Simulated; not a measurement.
CuO:

```xyz
8
Lattice="-2.3418 1.7113 0.0000 0.8500 0.0000 -5.0579 -2.3418 -5.1339 0.0000" Properties=species:S:1:pos:R:3 pbc="T T T"
Cu   -1.1500   -0.8247   -0.0030
Cu   -3.4919   -2.5360   -0.0030
Cu   -3.0669   -0.8247   -2.5320
Cu   -3.0669   -4.2473   -2.5320
O    -1.6834   -0.2483   -3.7964
O    -1.6834   -3.6709   -3.7964
O    -2.1084    0.3103   -1.2675
O    -2.2756   -3.3602   -1.2432
```

Base run:

```yaml
Program: an electronic-structure code
Functional: LDA
Potentials_or_basis: built-in PAW
Cutoff: 420 eV
Density_cutoff: 1680 eV
k_mesh: 9 × 5 × 5
Occupations: fermi-dirac, width 0.05 eV
Spin: no spin polarisation
```

Its results: band gap on the k mesh none (metal or under the smearing width); pressure -6.5 GPa; largest force 2.318 eV/Å.

Problem. The run is repeated on the same cell with these changes: functional from LDA to r2SCAN; cutoff from 420 eV to 500 eV; density cutoff from 1680 eV to 2000 eV. What comes out?

Solution. Band gap on the k mesh none (metal or under the smearing width); pressure 1.9 GPa; largest force 2.584 eV/Å.

Caveats: the run has no spin polarisation; semilocal functionals often make such compounds metallic where correlation or magnetic order opens a gap, which also shifts bond lengths; the PAW data sets come from PBE, with cores solved anew for the run's functional, which leaves a small shift of forces and pressure; forces of over 1 eV/Å show positions far from the minimum, so gaps and moduli don't describe the material at rest.

Not every run made on this cell is shown here.

Wall-clock times with 8 atoms in the input: LDA band structure, 32 s on 4 threads of Arm Neoverse V2; r2SCAN band structure, 91 s on 4 threads of Arm Neoverse V1. Launch command: `dft run input.yaml --threads 4 --pin off --max-ram 11264MiB --backend cpu --events-out ev --progress --plain --runs-dir out`. Each time covers all that its run computed. The hosts were shared, and the program was a development build.
